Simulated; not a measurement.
# HgS (Fm-3m): settings compared, part 2 of 2

Earlier steps stand in the parts before.

### 3 Single point, PBE

Contents of input.yaml:

```yaml
crystal:
  lattice:
    - [0.0, 2.790765, 2.790765]
    - [2.790765, 0.0, 2.790765]
    - [2.790765, 2.790765, 0.0]
  atoms:
    - { symbol: Hg, position: [0.0, 0.0, 0.0] }
    - { symbol: S, position: [0.5, 0.5, 0.5] }
hamiltonian:
  xc: pbe
  pseudopotentials: { kind: paw }
kpoints:
  mp_grid: { grid: [8, 8, 8] }
scf:
  occupations: { method: fermi_dirac, width: 0.05 }
basis:
  ecutwfc: "300 eV"
output:
  forces: true
  stress: true
  eigenvalues: true
  write_density: true
  write_potential: true
  elf: true
  volumetric_format: npy
```

Potentials or basis: built-in PAW.

Started as:

```bash
dft run input.yaml --threads 2 --pin off --max-ram 5120MiB --backend cpu --events-out ev --progress --plain --runs-dir out
```

Output:

```text
Warning: basis.ecutwfc = 300 eV is below the records' recommended 420 eV, and the density's cutoff is lower with it unless basis.ecutrho_ratio is high enough to keep the records' density cutoff: compare with a run at a higher cutoff
Warning: RAYON_NUM_THREADS=2 ignored (pool sized by the plan → 2); use --threads N
Engine: dft, aarch64-unknown-linux-gnu
Pseudopotentials: kind: paw
Pseudopotential: Hg, paw, valence charge 20, recommended cutoff 420 eV (normal), Hg.paw
Pseudopotential: S, paw, valence charge 6, recommended cutoff 420 eV (normal), S.paw
Functional definition: PBE
  parameter kappa = 0.804
  parameter beta = 0.06672455060314922
  exchange = pbe_x(kappa = kappa, mu = beta*pi^2/3)
  correlation = pbe_c(beta = beta)
Crystal: 2 atoms, lattice volume = 43.471 Å³
Basis set: ecut = 300 eV, 531 PW (Γ), exchange–correlation on 48×48×48 points (8 copies of the dense FFT grid, shifted against one another)
Bands: 17, of which v1, the nominal top of the filled ones, is band 13 counted from 1 (12 counted from 0)
Symmetry: 48 space group operations
Space group: Fm-3m (ITA 225), of the structure as read, at distance tolerance 3.5e-5 Å
k-points: 29 of 512
Non-local potential: Hg, projectors of the file, l = 0: 3, l = 1: 2, l = 2: 2, l = 3: 1
Non-local potential: S, projectors of the file, l = 0: 2, l = 1: 2, l = 2: 2
PAW form: soft (Blöchl's): semilocal exchange-correlation on the pseudo side does not see the compensation charge
PAW one-centre angular grid: Hg, 590 points (default); XC on 64 Gauss nodes
PAW one-centre angular grid: S, 110 points (default); XC on 64 Gauss nodes
Initial density: superposition of atomic densities (neutral atoms: chi_scale 0, normalization atom), corrected by the library's trained network
Initial wavefunctions: pseudopotential atomic-orbital guess
Functional: x = pbe(κ = 0.804, μ = 0.2195149727645171), c = pbe(β = 0.06672455060314922)
SCF iter   1: F=—  HF=-14715.334339 eV  |F-HF|=—  |Δ(HF+E_count)|=         —  Δρ=4.57e-3  dr2=3.48e-3  ethr=1.77e-3  ⟨swp⟩=5.6  Hψ=2351  notcnv=0
preconditioner: auto → Kerker (q_TF=auto, 2.504 Å⁻¹)  [metal: Δε(μ)=0.071 eV  Ē_g=11.264 eV  σ=0.050 eV  W_gap=0.34  n_scr=14 (ndim 8)  ℏωp=23.9 eV  f_vac=0.008  D(μ)=1.18/eV (n_scr^D=8)]
SCF iter   2: F=—  HF=-14715.334177 eV  |F-HF|=—  |Δ(HF+E_count)|=   1.62e-4  Δρ=2.02e-3  dr2=7.26e-4  ethr=1.34e-5  ⟨swp⟩=2.2  Hψ=984  notcnv=0
SCF iter   3: F=—  HF=-14715.334163 eV  |F-HF|=—  |Δ(HF+E_count)|=   1.39e-5  Δρ=4.67e-4  dr2=6.21e-5  ethr=2.79e-6  ⟨swp⟩=2.5  Hψ=846  notcnv=0
SCF iter   4: F=—  HF=-14715.334189 eV  |F-HF|=—  |Δ(HF+E_count)|=   2.54e-5  Δρ=6.67e-5  dr2=1.47e-6  ethr=2.39e-7  ⟨swp⟩=2.0  Hψ=689  notcnv=0
SCF iter   5: F=—  HF=-14715.334190 eV  |F-HF|=—  |Δ(HF+E_count)|=   7.94e-7  Δρ=2.18e-5  dr2=1.44e-7  ethr=5.64e-9  ⟨swp⟩=2.3  Hψ=774  notcnv=0
SCF iter   6: F=-14715.334190 eV  HF=-14715.334190 eV  |F-HF|=7.91e-9  |Δ(HF+E_count)|=   9.46e-8  Δρ=4.84e-6  dr2=9.59e-9  ethr=3.85e-10  ⟨swp⟩=7.9  Hψ=2956  notcnv=0
SCF 1 converged in 6 iterations: F = -14715.334190 eV  dr2 = 9.59e-9
SCF converged after 6 iterations
Free energy (F): -14715.334190 eV
Harris-Foulkes:  -14715.334190 eV  (|F-HF|=7.91e-9)
Internal energy: -14715.325295 eV  (E = F + TS)
E sigma→0 (E₀):  -14715.329742 eV
Entropy (-TS):   -0.008895 eV (-4.447 meV/atom)
Fermi energy:    10.244889 eV
--- Per-component energies (eV) ---
  E_band       = -438.647474
  E_kinetic    = 709.310317
  E_local      = -3042.814472  (includes V_loc(G=0)·N_el)
  E_nonlocal   = 100.859700
  E_hartree    = 1293.810216
  E_xc         = -316.484626
  E_vxc        = -348.394802  (∫ρ·V_xc dr)
  E_paw        = -10544.059700  (= ΣΔE_a)
  E_vpaw       = -445.228039  (= ΣTr[D̂ρ^β])
  E_aug_tail   = 0.002255  (compensation charges beyond the density's cutoff)
  E_ewald      = -2915.948986
  E_smearing   = -0.008895  (= −TS)
  E_closure    = 0.000000  (closes the sum)
  Σ components = -14715.334190   (vs F -14715.334190, Δ=0.00e0)
--- Forces (eV/Å), atoms counted from 1 ---
  atom   1  Hg    -0.00000000     0.00000000    -0.00000000
  atom   2  S      0.00000000    -0.00000000     0.00000000
  max |Σ_I F_I| component: 4.47e-30 eV/Å
--- Stress (GPa, compression-positive) ---
       -0.676123       0.000000       0.000000
       -0.000000      -0.676123      -0.000000
       -0.000000      -0.000000      -0.676123
  P = ⅓ Tr σ = -0.6761 GPa (-6.761 kbar)
--- Band table (eV; the first three rows and the last of 29) ---
  k-point 0: bands = ["-103.9336", "-52.3711", "-52.3711", "-52.3711", "-2.8988", "4.0664", "4.0664", "4.0664", "4.0742", "4.0742", "9.0132", "9.0132", "9.0132", "9.3751", "19.7985", "19.7985", "19.7985"]
  k-point 1: bands = ["-103.9336", "-52.3711", "-52.3711", "-52.3706", "-2.7672", "3.9772", "3.9772", "4.0319", "4.1128", "4.1128", "7.5486", "9.1990", "9.1990", "10.9070", "18.1882", "19.1565", "19.1565"]
  k-point 2: bands = ["-103.9336", "-52.3705", "-52.3705", "-52.3699", "-2.4138", "3.7695", "3.7695", "3.8537", "4.2290", "4.2290", "6.2552", "9.6527", "9.6527", "12.3996", "16.3401", "17.5720", "17.5720"]
  k-point 28: bands = ["-103.9336", "-52.3716", "-52.3711", "-52.3711", "-1.8357", "3.7030", "4.0107", "4.0107", "4.4994", "4.8843", "6.6756", "7.0350", "7.0350", "12.3985", "16.5833", "17.6072", "17.6072"]
```

rho_z.tsv:

```text
# z_ang	rho[e/angstrom^3]
# format = dft-planar-average/11
# lattice	0.000000000	2.790765000	2.790765000
# lattice	2.790765000	0.000000000	2.790765000
# lattice	2.790765000	2.790765000	0.000000000
# sites	2
# site	80	0.000000000	0.000000000	0.000000000
# site	16	2.790765000	2.790765000	2.790765000
0.000000	1.375959e0
0.164447	1.308103e0
0.328895	1.127424e0
0.493342	8.889013e-1
0.657790	6.525764e-1
0.822237	4.654381e-1
[... 16 lines left out ...]
3.617843	1.127424e0
3.782290	1.308103e0
```

v_z.tsv:

```text
# z_ang	v_es[eV]	v_tot[eV]
# format = dft-planar-average/11
# xc	pbe
# density_cutoff_ev	1200
# datasets	Hg=:simpson_from_first_knot:soft	S=:simpson_from_first_knot:soft
# lattice	0.000000000	2.790765000	2.790765000
# lattice	2.790765000	0.000000000	2.790765000
# lattice	2.790765000	2.790765000	0.000000000
# sites	2
# site	80	0.000000000	0.000000000	0.000000000
# site	16	2.790765000	2.790765000	2.790765000
0.000000	3.270622e0	-8.090097e0
0.164447	3.444184e0	-7.862612e0
0.328895	3.971332e0	-7.173447e0
0.493342	4.863534e0	-6.028470e0
0.657790	6.073098e0	-4.521954e0
0.822237	7.414301e0	-2.898520e0
[... 16 lines left out ...]
3.617843	3.971332e0	-7.173447e0
3.782290	3.444184e0	-7.862612e0
```

It took 0.71 s on 2 threads of Arm Neoverse V1, shared host; peak memory 0.28 GiB.

Results:

- Free energy: -14715.3342 eV
- Pressure: -0.7 GPa
- Band gap on the k mesh: none (metal or under the smearing width)

Levels at points of the mesh, in eV from the Fermi level:
```tsv
k point	band 10	band 11	band 12	band 13	band 14	band 15	band 16	band 17
(0.00, 0.00, 0.00)	-6.17	-1.23	-1.23	-1.23	-0.87	9.55	9.55	9.55
(0.00, 0.00, -0.50)	-5.85	-4.82	0.11	0.11	3.20	4.73	5.63	5.63
(0.00, -0.50, -0.50)	-5.18	-4.30	-2.44	-2.44	-1.61	6.70	8.97	10.54
```

Caveat: the pressure holds a Pulay correction of +5.1 GPa for the finite cutoff; the cutoff lies under the one recommended for these potentials. Spin-orbit coupling is left out, which matters for the levels of Hg.

### 4 Single point, PBE

Edit input.yaml of step 3 so:

```diff
@@ -12,7 +12,5 @@
 kpoints:
-  mp_grid: { grid: [8, 8, 8] }
+  mp_grid: { grid: [11, 11, 11] }
 scf:
   occupations: { method: fermi_dirac, width: 0.05 }
-basis:
-  ecutwfc: "300 eV"
 output:
@@ -21,5 +19 @@
   eigenvalues: true
-  write_density: true
-  write_potential: true
-  elf: true
-  volumetric_format: npy
```

Started as:

```bash
dft run input.yaml --threads 2 --pin off --max-ram 5120MiB --backend cpu --events-out ev --progress --plain --runs-dir out
```

Run time: 1.2 s. Hardware: 2 threads of Arm Neoverse V1, shared host; peak memory 0.32 GiB.

It converged, with:

```
Free energy            : -14715.4575 eV
Pressure               : -0.6 GPa
Band gap on the k mesh : none (metal or under the smearing width)
```

Levels at points of the mesh, in eV from the Fermi level:
```csv
k point,band 10,band 11,band 12,band 13,band 14,band 15,band 16,band 17
"(0.00, 0.00, 0.00)",-6.16,-1.22,-1.22,-1.22,-0.87,9.55,9.55,9.55
```

### 5 Overview

| task | level | cell | k mesh | cutoff (eV) | gap on the mesh (eV) | pressure (GPa) |
| --- | --- | --- | --- | --- | --- | --- |
| relaxation of cell and atoms | PBEsol+D3(BJ) | relaxed | 8 × 8 × 8 | 420 | - | 0.0 |
| single point | PBE | as given | 8 × 8 × 8 | 300 | none | -0.7 |
| single point | PBE | as given | 11 × 11 × 11 | 420 | none | -0.6 |

Alike in all rows: potentials or basis built-in PAW; no spin polarisation; smearing fermi-dirac 0.05 eV.

Caveats: the plane-wave basis is chosen anew once the cell has moved, so the energies of steps on either side of that aren't comparable (some runs); the PAW data sets come from PBE, with cores solved anew for the run's functional, which leaves a small shift of forces and pressure (some runs); the pressure holds a Pulay correction of +5.1 GPa for the finite cutoff (some runs); the cutoff lies under the one recommended for these potentials (some runs).

Total energies depend on the potentials used, so only differences within one code and one set of settings carry meaning.
